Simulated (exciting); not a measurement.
# CuPd (Cmmm) in exciting: reference runs

Aim: a first look at CuPd with PBEsol, on the cell as given.

All numbers are computed with exciting sodium; they aren't measurements. Logs are shortened: lines on timing, memory, paths and dates and some standing lists are left out, and cuts for length are marked.

### Step 1. The crystal as given

Symmetry: Cmmm, No. 65, orthorhombic system. Conventional cell: a = 3.035 Å, b = 4.394 Å, c = 4.188 Å, α = 90.00°, β = 90.00°, γ = 90.00°. Pd (site symmetry mmm) has 4 Cu at 2.59 Å and 4 Pd at 2.67 Å as nearest neighbours. Cu (site symmetry mmm) has 4 Pd at 2.59 Å and 4 Cu at 2.67 Å as nearest neighbours.

The cell comes from a database or a generator and needn't be the stable form of this composition.

### Step 2. Single point, PBEsol

Input file input.xml:

```xml
<input>
  <title>CuPd</title>
  <structure speciespath="./" tshift="false">
    <crystal scale="1">
      <basevect>2.867332471500 -4.151671604019 0.000000000000</basevect>
      <basevect>2.867332471500 4.151671604019 0.000000000000</basevect>
      <basevect>0.000000000000 0.000000000000 7.914171120207</basevect>
    </crystal>
    <species speciesfile="Pd.xml" rmt="2.3">
      <atom coord="0.500000000000 0.500000000000 0.500000000000"/>
    </species>
    <species speciesfile="Cu.xml" rmt="2">
      <atom coord="0.000000000000 0.000000000000 0.000000000000"/>
    </species>
  </structure>
  <groundstate do="fromscratch" ngridk="11 11 7" rgkmax="9" gmaxvr="14" lmaxapw="10" lmaxmat="10" lmaxvr="8" xctype="GGA_PBE_SOL" stype="Fermi Dirac" swidth="0.00183747" nempty="18" ValenceRelativity="iora*" epsengy="1e-05" epspot="1e-05" maxscl="60" tforce="true" outputlevel="normal"/>
  <properties>
    <chargedensityplot>
      <plot3d>
        <box grid="14 14 21">
          <origin coord="0 0 0"/>
          <point coord="1 0 0"/>
          <point coord="0 1 0"/>
          <point coord="0 0 1"/>
        </box>
      </plot3d>
    </chargedensityplot>
    <elfplot>
      <plot3d>
        <box grid="14 14 21">
          <origin coord="0 0 0"/>
          <point coord="1 0 0"/>
          <point coord="0 1 0"/>
          <point coord="0 0 1"/>
        </box>
      </plot3d>
    </elfplot>
    <exccplot>
      <plot3d>
        <box grid="14 14 21">
          <origin coord="0 0 0"/>
          <point coord="1 0 0"/>
          <point coord="0 1 0"/>
          <point coord="0 0 1"/>
        </box>
      </plot3d>
    </exccplot>
  </properties>
</input>
```

Potentials or basis: all-electron LAPW+lo, shipped species files, valence relativity iora*.

Launch:

```
> OMP_NUM_THREADS=1 exciting_smp
```

INFO.OUT:

```text
================================================================================
EXCITING SODIUM started
[... 10 lines left out ...]

 Lattice vectors (cartesian) :
      2.8673324715     -4.1516716040      0.0000000000
      2.8673324715      4.1516716040      0.0000000000
      0.0000000000      0.0000000000      7.9141711202

 Reciprocal lattice vectors (cartesian) :
      1.0956499411     -0.7567054799      0.0000000000
      1.0956499411      0.7567054799     -0.0000000000
     -0.0000000000      0.0000000000      0.7939157761

 Unit cell volume                           :     188.4241126037
 Brillouin zone volume                      :       1.3164462341

 Species :    1 (Pd)
     parameters loaded from                 :    Pd.xml
     name                                   :    palladium
     nuclear charge                         :     -46.00000000
     electronic charge                      :      46.00000000
     atomic mass                            :  193991.79260000
     muffin-tin radius                      :       2.30000000
     # of radial points in muffin-tin       :     350

     atomic positions (lattice) :
       1 :   0.50000000  0.50000000  0.50000000

 Species :    2 (Cu)
     parameters loaded from                 :    Cu.xml
     name                                   :    copper
     nuclear charge                         :     -29.00000000
     electronic charge                      :      29.00000000
     atomic mass                            :  115837.27170000
     muffin-tin radius                      :       2.00000000
     # of radial points in muffin-tin       :     350

     atomic positions (lattice) :
       1 :   0.00000000  0.00000000  0.00000000

 Total number of atoms per unit cell        :       2

 Spin treatment                             :    spin-unpolarised

 Number of Bravais lattice symmetries       :       8
 Number of crystal symmetries               :       8

 k-point grid                               :      11   11    7
 Total number of k-points                   :     144
 k-point set is reduced with crystal symmetries

 R^MT_min * |G+k|_max (rgkmax)              :       9.00000000
 Species with R^MT_min                      :       2 (Cu)
 Maximum |G+k| for APW functions            :       4.50000000
 Maximum |G| for potential and density      :      14.00000000

 G-vector grid sizes                        :      24    24    36
 Total number of G-vectors                  :    8733

 Maximum angular momentum used for
     APW functions                          :      10
     computing H and O matrix elements      :      10
     potential and density                  :       8
     inner part of muffin-tin               :       2

 Total nuclear charge                       :     -75.00000000
 Total electronic charge                    :      75.00000000
 Total core charge                          :      40.00000000
 Total valence charge                       :      35.00000000

 Number of empty states                     :      18
 Total number of valence states             :      36

 Maximum Hamiltonian size                   :     324
 Maximum number of plane-waves              :     299
 Total number of local-orbitals             :      25

 Exchange-correlation type                  :      22
[... 23 lines left out ...]
+ SCF iteration number :    1                                                  +
++++++++++++++++++++++++++++++++++++++++++++++++++++++++++++++++++++++++++++++++
 Total energy                               :     -6667.09118989
 _______________________________________________________________
 Fermi energy                               :         0.36770861
 Kinetic energy                             :      6966.32521736
 Coulomb energy                             :    -13426.51536982
 Exchange energy                            :      -202.53301007
 Correlation energy                         :        -4.36802735

 DOS at Fermi energy (states/Ha/cell)       :        53.42217707

 Electron charges :
     core                                   :        40.00000000
     core leakage                           :         0.00157188
     valence                                :        35.00000000
     interstitial                           :         4.10235641
     charge in muffin-tin spheres :
                  atom     1    Pd          :        43.60725169
                  atom     2    Cu          :        27.29039191
     total charge in muffin-tins            :        70.89764359
     total charge                           :        75.00000000

++++++++++++++++++++++++++++++++++++++++++++++++++++++++++++++++++++++++++++++++
+ SCF iteration number :    2                                                  +
++++++++++++++++++++++++++++++++++++++++++++++++++++++++++++++++++++++++++++++++
 Total energy                               :     -6698.24576213
 _______________________________________________________________
 Fermi energy                               :         0.30900699
 Kinetic energy                             :      6948.90093299
 Coulomb energy                             :    -13439.32295752
 Exchange energy                            :      -203.45093727
 Correlation energy                         :        -4.37280033

 DOS at Fermi energy (states/Ha/cell)       :        47.15730347

 Electron charges :
     core                                   :        40.00000000
     core leakage                           :         0.00149168
     valence                                :        35.00000000
     interstitial                           :         3.47212994
     charge in muffin-tin spheres :
                  atom     1    Pd          :        44.49386581
                  atom     2    Cu          :        27.03400425
     total charge in muffin-tins            :        71.52787006
     total charge                           :        75.00000000
[... 470 lines left out ...]
++++++++++++++++++++++++++++++++++++++++++++++++++++++++++++++++++++++++++++++++
+ SCF iteration number :   19                                                  +
++++++++++++++++++++++++++++++++++++++++++++++++++++++++++++++++++++++++++++++++
 Total energy                               :     -6698.30995515
 _______________________________________________________________
 Fermi energy                               :         0.30108400
 Kinetic energy                             :      6949.01946587
 Coulomb energy                             :    -13439.35456145
 Exchange energy                            :      -203.60099621
 Correlation energy                         :        -4.37386336

 DOS at Fermi energy (states/Ha/cell)       :        33.64534316

 Electron charges :
     core                                   :        40.00000000
     core leakage                           :         0.00146393
     valence                                :        35.00000000
     interstitial                           :         3.39604054
     charge in muffin-tin spheres :
                  atom     1    Pd          :        44.29785148
                  atom     2    Cu          :        27.30610798
     total charge in muffin-tins            :        71.60395946
     total charge                           :        75.00000000

 RMS change in effective potential (target) :  0.279988E-08  ( 0.100000E-04)
 Absolute change in total energy   (target) :  0.569167E-06  ( 0.100000E-04)
 Charge distance                   (target) :  0.970538E-09  ( 0.100000E-04)
 Abs. change in max-nonIBS-force   (target) :   0.00000      ( 0.500000E-04)

++++++++++++++++++++++++++++++++++++++++++++++++++++++++++++++++++++++++++++++++
| Convergency criteria checked for the last 2 iterations                       +
| Convergence targets achieved. Performing final SCF iteration                 +
++++++++++++++++++++++++++++++++++++++++++++++++++++++++++++++++++++++++++++++++
 Total energy                               :     -6698.30995480
 _______________________________________________________________
 Fermi energy                               :         0.30108400
 Kinetic energy                             :      6949.01946605
 Coulomb energy                             :    -13439.35456129
 Exchange energy                            :      -203.60099620
 Correlation energy                         :        -4.37386336

 DOS at Fermi energy (states/Ha/cell)       :        33.64534401

 Electron charges :
     core                                   :        40.00000000
     core leakage                           :         0.00146393
     valence                                :        35.00000000
     interstitial                           :         3.39604055
     charge in muffin-tin spheres :
                  atom     1    Pd          :        44.29785147
                  atom     2    Cu          :        27.30610798
     total charge in muffin-tins            :        71.60395945
     total charge                           :        75.00000000

++++++++++++++++++++++++++++++++++++++++++++++++++++++++++++++++++++++++++++++++
+ Self-consistent loop stopped                                                 +
++++++++++++++++++++++++++++++++++++++++++++++++++++++++++++++++++++++++++++++++
 STATE.OUT is written

--------------------------------------------------------------------------------
- Writing atomic positions and forces                                          -
--------------------------------------------------------------------------------

 Atomic positions (lattice) :
 atom     1  Pd  :     0.50000000    0.50000000    0.50000000
 atom     2  Cu  :     0.00000000    0.00000000    0.00000000

 Total atomic forces including IBS (cartesian) :
 atom     1  Pd  :     0.00000000    0.00000000    0.00000000
 atom     2  Cu  :     0.00000000    0.00000000    0.00000000

 Atomic force components including IBS (cartesian) :
 atom     1  Pd  :     0.00000000    0.00000000    0.00000000   HF force
                 :     0.00000000    0.00000000    0.00000000   core correction
                 :     0.00000000    0.00000000    0.00000000   IBS correction
 atom     2  Cu  :     0.00000000    0.00000000    0.00000000   HF force
                 :     0.00000000    0.00000000    0.00000000   core correction
                 :     0.00000000    0.00000000    0.00000000   IBS correction

********************************************************************************
[... 7 lines left out ...]
| EXCITING SODIUM stopped                                                      =
================================================================================
```

Wall time 13 min (1 thread of Intel Xeon at 2.50GHz (Skylake/Cascade Lake), shared host); peak memory 0.14 GiB.

Results:

```
Free energy                                       : -182270.3095 eV
Band gap on the k mesh                            : none (metal or under the smearing width)
All electrons inside the program's atomic spheres : Pd 44.30; Cu 27.31 (radii Pd 2.3, Cu 2.0 bohr)
```

Caveat: the log's total energy holds no entropy term; the free energy is that total less TS from the occupations.
